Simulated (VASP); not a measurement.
AgAu: equation of state with LDA

The system is AgAu.

```
Au Ag
1.0
     1.42811    0.82452    4.62334
    -1.42811    0.82452    4.62334
     0.00000   -1.64904    4.62334
Au Ag
1 1
Direct
  0.50000 0.50000 0.50000
  0.00000 0.00000 0.00000
```

The cell comes from a database or a generator and needn't be the stable form of this composition.

- Program: VASP 6.6.1
- Task: equation of state
- Functional: LDA
- Potentials or basis: VASP PAW LDA potentials, release 64 (Au, Ag)
- Cutoff: 520 eV
- k mesh: 10 × 10 × 10
- Occupations: fermi-dirac, width 0.05 eV
- Spin: no spin polarisation
- Ladder: gaps
- Further INCAR settings: ALGO = Normal; EDIFF = 1e-06

```json
{
 "Equilibrium volume": "16.34 Å³/atom",
 "Bulk modulus at fixed shape and positions": "163 GPa",
 "Pressure derivative of the bulk modulus": "5.7 (rough: it moves with the points fitted)"
}
```

Energy against volume, from the lowest point:
```csv
volume (Å³/atom),energy (meV/atom)
15.679,14.91
16.005,3.64
16.332,0.00
16.659,3.03
16.985,11.91
```

All runs of the series together: 8.3 min on 1 thread of Intel(R) Xeon(R) Platinum 8488C (Sapphire Rapids) (shared host).

Caveat: the cell was scaled at fixed shape and fractional positions, which overstates the stiffness of a crystal with free parameters, most of all of layers and chains. Spin-orbit coupling is left out, which matters for the levels of Au.
